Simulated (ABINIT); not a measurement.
Crystal: HgTe.

```
Hg Te
1.0
    -3.04560    3.04560    1.55941
     3.04560   -3.04560    1.55941
     3.04560    3.04560   -1.55941
Hg Te
1 1
Direct
  0.75000 0.25000 0.50000
  0.00000 0.00000 0.00000
```

Measurements of this composition are mostly on another form, of space group No. 216.

```yaml
Program: ABINIT 10.8.3 (patched build)
Task: single point
Functional: PBE
Potentials_or_basis: JTH PAW PBE v2.0
Cutoff: 517 eV
k_mesh: 10 × 10 × 10
Occupations: fermi-dirac, width 0.05 eV
Spin: no spin polarisation
```

On this cell: pressure 0.0 GPa; largest force under 0.003 eV/Å; band gap on the k mesh none (metal or under the smearing width).

The same run follows on a disturbed copy (atoms moved at random, drawn with an rms of 0.05 Å):

```
Hg Te
1.0
    -3.04560    3.04560    1.55941
     3.04560   -3.04560    1.55941
     3.04560    3.04560   -1.55941
Hg Te
1 1
Direct
  0.75864 0.25433 0.50430
  0.99505 0.99696 0.99825
```

Question: What does the disturbed cell give?

Answer: The energy (extrapolated to zero smearing) moves by +0.5 meV/atom; pressure 0.0 GPa; largest force 0.051 eV/Å; band gap on the k mesh none (metal or under the smearing width).

Forces in eV/Å, atoms in the order of the input:
```
Hg   0.001 -0.051 -0.003
Te  -0.001  0.051  0.003
```

Stress tensor (GPa, compression positive):
```
-1.60  0.00  0.00
 0.00 -1.49 -0.02
 0.00 -0.02  3.03
```

Time and hardware: of two timed runs behind this (PBE single point; inputs of 2 atoms), the shorter took 1.9 min of wall time and the longer 9.8 min, on one thread of Arm Neoverse V2. Launch command: `abinit run.abi > log 2>&1`. The hosts were shared with other jobs.
